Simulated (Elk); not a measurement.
## NaCl: near-edge spectrum at the Na K edge

```
Na Cl
1.0
     0.00000    2.83175    2.83175
     2.83175    0.00000    2.83175
     2.83175    2.83175    0.00000
Na Cl
1 1
Cartesian
  0.0000 0.0000 0.0000
  2.8317 2.8317 2.8317
```

Atom numbers follow the list: Na1, Cl2.

Structure: COD 4320809, as refined from experiment and not relaxed. It was measured hot, at 423 K.

Level of theory: DFT, PBE, all-electron APW+lo, Dirac cores, scalar-relativistic bands (Elk 11.2.3 with local patches).

The runs use a Γ-centred 9×9×9 k mesh, Fermi–Dirac smearing of 0.272 eV, R·Kmax = 8 on the mean sphere radius, lmax = 10, no spin polarisation; Elk's stock basis has no local orbital for empty d or f shells, so empty levels can lie too high; no run of a second program bears this one out, and levels, gaps and moments can depend on Elk's basis and start.

The Na 1s shell is put among the bands by a local orbital, and Im ε is summed over dipole transitions between independent particles: no core hole and no many-body shifts, Lorentzian width 0.27 eV, then smoothed by a Gaussian of σ = 0.45 eV. The mean is that of the xx, yy and zz components. Energies count from the threshold (the core level to the lowest empty state), 1031 eV on the Kohn–Sham scale; measured edges lie higher. Heights depend on the basis. Peak positions grow less certain, by 1 to 2 eV, past some 12 eV over an onset, and fine ripples come from the finite k mesh.

Task: Where do the distinct peaks (prominence of 5 units or more within the range shown) of the orientation-averaged spectrum lie (height, with the largest as 100)?

Result: 6.7 eV (100), 12.9 eV (78).

Task: Tabulate the spectrum, scaled to 100 at the maximum of the mean.

Result: 
```
E − threshold (eV)  mean
              -1.4     1
              -0.6     2
               0.2     3
               1.0     6
               1.8    14
               2.6    26
               3.4    30
               4.2    34
               5.0    60
               5.8    77
               6.6    98
               7.4    86
               8.2    59
               8.9    56
               9.7    45
              10.5    40
              11.3    44
              12.1    61
              12.9    78
              13.7    71
              14.5    74
              15.3    60
              16.1    47
              16.9    47
              17.7    40
```

Run time: the Elk run behind this (2 atoms in its input) took 41 s on one thread (processor not recorded).
